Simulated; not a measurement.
**ZnI2O6: the band gap up the ladder of functionals**

One table from this session's results is given with a row withheld; the runs are named, their logs left out.

The runs shown are made with an electronic-structure code. PAW datasets, plane waves. Calculated at 0 K for a non-magnetic cell.

## The structure to begin with

The cell was relaxed beforehand with r2SCAN.

The symmetry is P2_1 (No. 4, monoclinic); a = 5.494 Å, b = 5.173 Å, c = 9.419 Å, β = 90.5° in the conventional setting, 14.87 Å³ an atom. Zn has 6 O at 2.05–2.15 Å; I has 3 O at 1.82–1.83 Å; I has 3 O at 1.82 Å; O has 1 I at 1.82 Å and 1 Zn at 2.15 Å; O has 1 I at 1.82 Å and 1 Zn at 2.05 Å.

As a file:

```xyz
18
Lattice="5.4943 0.0000 0.0002 0.0000 5.1732 0.0000 -0.0767 0.0000 9.4184" Properties=species:S:1:pos:R:3 pbc="T T T"
Zn    4.2047    0.4052    2.4020
Zn    1.2129    2.9918    7.0165
I     3.9776    2.6454    8.7891
I     1.4400    0.0588    0.6295
I     3.9658    5.1326    5.6555
I     1.4518    2.5460    3.7630
O     3.0100    1.6024    3.7337
O     2.4076    4.1890    5.6849
O     0.7846    1.9052    5.3310
O     4.6330    4.4919    4.0876
O     0.4882    1.5243    2.6011
O     4.9294    4.1109    6.8175
O     1.7867    4.1406    8.6542
O     3.6309    1.5540    0.7644
O     2.5700    4.4535    1.8340
O     2.8476    1.8669    7.5845
O     5.4148    4.3828    1.1762
O     0.0027    1.7962    8.2424
```

Set-up of the first run:

Contents of input.yaml:

```yaml
crystal:
  lattice:
    - [5.4943279532, 0.0, 0.0002247406]
    - [0.0, 5.1732386831, 0.0]
    - [-0.0767344651, 0.0, 9.4183507386]
  atoms:
    - { symbol: Zn, position: [0.7688444178, 0.078330955, 0.25501925] }
    - { symbol: Zn, position: [0.2311555822, 0.578330955, 0.74498075] }
    - { symbol: I, position: [0.7369720483, 0.5113623614, 0.9331687822] }
    - { symbol: I, position: [0.2630279517, 0.0113623614, 0.0668312178] }
    - { symbol: I, position: [0.7301767483, 0.9921532848, 0.6004633973] }
    - { symbol: I, position: [0.2698232517, 0.4921532848, 0.3995366027] }
    - { symbol: O, position: [0.553376834, 0.309748236, 0.3964120556] }
    - { symbol: O, position: [0.446623166, 0.809748236, 0.6035879444] }
    - { symbol: O, position: [0.1507109103, 0.3682866278, 0.5660148311] }
    - { symbol: O, position: [0.8492890897, 0.8682866278, 0.4339851689] }
    - { symbol: O, position: [0.092718007, 0.2946534921, 0.2761679986] }
    - { symbol: O, position: [0.907281993, 0.7946534921, 0.7238320014] }
    - { symbol: O, position: [0.3380235359, 0.8003891276, 0.9188528427] }
    - { symbol: O, position: [0.6619764641, 0.3003891276, 0.0811471573] }
    - { symbol: O, position: [0.4704733307, 0.8608693541, 0.1947178199] }
    - { symbol: O, position: [0.5295266693, 0.3608693541, 0.8052821801] }
    - { symbol: O, position: [0.9872777214, 0.8472065711, 0.124859931] }
    - { symbol: O, position: [0.0127222786, 0.3472065711, 0.875140069] }
kpoints:
  mp_grid: { grid: [6, 6, 4] }
  band_path:
    path:
      - [0.0, 0.0, 0.0]
      - [0.0, 0.5, 0.0]
      - [1.798091292515e-21, 0.5, 0.5]
      - [1.798091292515e-21, 0.0, 0.5]
      - [0.0, 0.0, 0.0]
      - [-0.5, 0.0, 0.5]
      - [-0.5, 0.5, 0.5]
      - [0.0, 0.5, 0.0]
      - [-0.5, 0.5, -8.34107096623e-17]
      - [-0.5, 0.0, -8.34107096623e-17]
      - [0.0, 0.0, 0.0]
    npoints: 10
hamiltonian:
  xc: pbe
scf:
  occupations: { method: fermi_dirac, width: 0.02 }
  n_extra_bands: 8
output:
  forces: true
  stress: true
  eigenvalues: true
```

Steps of the session up to this table: Band structure with PBE; r2SCAN; HSE06 at the same geometry; PBE+SOC at the same geometry; PBE0.

One table of the session follows, with a row left open; its other results are not shown here.

```
  level  gap (eV)
    PBE      3.32
 r2SCAN         ?
  HSE06      4.74
PBE+SOC      3.26
   PBE0      5.49
```

**Question.** Estimate the row for r2SCAN.

The run gave: gap (eV): 3.71. In the column «gap (eV)» it lies between PBE (3.32) and HSE06 (4.74).

Meshes: PBE 6×6×4, r2SCAN 6×6×4, HSE06 4×4×2, PBE+SOC 6×6×4, PBE0 4×4×2

Against HSE06, PBE is short by 1.42 eV, at 70 % of it, and r2SCAN 78 %. PBE0 lies 0.75 eV above HSE06, which differs from it by screening the long-range exchange.

To keep in mind: Warnings in the runs' records: stress scf threshold loose, stress exchange threshold loose.

Cost: 5 timed runs behind this (inputs of 18 atoms) took 20 s to 3.2 min of wall time each (median 35 s), on one NVIDIA H100 GPU, with 4 threads of AMD EPYC 7R13 (Zen 3). Among them: r2SCAN single point, 20 s; PBE band structure, 35 s; PBE0 single point, 2.5 min; HSE06 single point, 3.2 min. Each time covers all that its run computed. The hosts were shared, and the program was a development build.
